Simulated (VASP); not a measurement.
Wanted: the native input for a VASP 6.6.1 run.

```
Task                   : single point
Functional             : PBEsol
Potentials or basis    : VASP PAW PBE potentials, release 64 (Na_pv, S)
Cutoff                 : 520 eV
k mesh                 : 8 × 8 × 8
Occupations            : gaussian, width 0.02 eV
Spin                   : no spin polarisation
Dipole correction      : no
Further INCAR settings : ALGO = Fast; EDIFF = 1e-06; NBANDS = 17
```

The structure of Na2S lies in POSCAR:

```
Na2S
1.0
    0.0774962500      3.1361998200      3.3668939200
    3.2970657200      0.0774962500      3.3668939200
    3.3745619700      3.2136960700      0.0000000000
Na S
2 1
Direct
    0.2496584684      0.2505835393      0.2544515969
    0.7494164607      0.7503415316      0.7546936046
    0.0009250709     -0.0009250709     -0.0091452015
```

The cell isn't the ideal one: strained and moved within a subgroup.

One way to write it, as run:

INCAR

```
SYSTEM = Na2S
  PREC = Accurate
  ENCUT = 520
  EDIFF = 1E-6
  ISMEAR = 0
  SIGMA = 0.02
  LREAL = .FALSE.
  LASPH = .TRUE.
  NELM = 100
  ALGO = Fast
  ISIF = 2
  LWAVE = .FALSE.
  LCHARG = .FALSE.
  GGA = PS
  NBANDS = 17
```

KPOINTS

```
Automatic mesh
0
G
  8 8 8
  0 0 0
```

Potentials or basis: VASP PAW PBE potentials, release 64 (Na_pv, S).

Run with:

```console
$ cat potpaw_PBE.64/Na_pv/POTCAR potpaw_PBE.64/S/POTCAR > POTCAR
$ mpirun -np 1 vasp_std > vasp.out
```

Results of the run:

| Item | Value |
| --- | --- |
| Pressure | -0.2 GPa |
| Largest force | 0.143 eV/Å |
| Band gap on the k mesh | 2.26 eV, direct |

Caveat: the PAW data sets were made with another functional, which shifts forces and pressure a little.

It took 2.5 min on 1 thread of AMD EPYC 9R14 (Zen 4), with other jobs on the host, peak memory 0.26 GiB.
